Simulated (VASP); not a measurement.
Here is a VASP 6.6.1 calculation.

INCAR

```
ALGO = Fast
DIPOL = 0.5 0.5 0.500
EDIFF = 1E-7
ENCUT = 520
GGA = PE
IDIPOL = 3
ISIF = 2
ISMEAR = 0
IVDW = 12
LASPH = True
LCHARG = True
LDIPOL = True
LELF = True
LREAL = False
LVACPOTAV = True
LVHAR = True
LWAVE = False
NBANDS = 33
NELM = 100
PREC = Accurate
SIGMA = 0.02
```

KPOINTS

```
k-points
0
Gamma
  9 9 1
```

The input POSCAR:

```
ZrBrN
1.0
    3.6338607705      0.0000000000      0.0000000000
   -1.8169303852      3.1470157410      0.0000000000
    0.0000000000      0.0000000000     39.1050857296
Br Zr N
2 2 2
Direct
    0.0000000000      0.0000000000      0.4162187892
    0.0000000000      0.0000000000      0.5837812108
    0.6666666667      0.3333333333      0.4667961900
    0.3333333333      0.6666666667      0.5332038100
    0.3333333333      0.6666666667      0.4778463926
    0.6666666667      0.3333333333      0.5221536074
```

Potentials or basis: VASP PAW PBE potentials, release 64 (Br, Zr_sv, N).

Command:

```console
$ cat potpaw_PBE.64/Br/POTCAR potpaw_PBE.64/Zr_sv/POTCAR potpaw_PBE.64/N/POTCAR > POTCAR
$ mpirun -np 1 vasp_std > vasp.out
```

Q: Estimate the ionisation potential of the upper face.

A: 6.29 eV.

Q: Predict the band gap on the k mesh.

A: 1.70 eV, indirect (least direct gap 2.05 eV).

Q: Predict the dispersion energy per atom.

A: -0.273 eV.

Q: Estimate the largest force.

A: 0.056 eV/Å.

Forces in eV/Å, atoms in the order of the input:
```
Br   0.000  0.000 -0.056
Br   0.000  0.000  0.056
Zr   0.000  0.000 -0.006
Zr   0.000  0.000  0.006
N    0.000  0.000  0.002
N    0.000  0.000 -0.002
```

Expect the measured gap to be larger: semilocal functionals such as PBE lack the derivative discontinuity.

The PBE+D3(BJ) single point behind this (6 atoms in its input) took 6.2 min of wall time on one MPI rank of AMD EPYC 9R45 (Zen 5). The host was shared, so the time is rough.
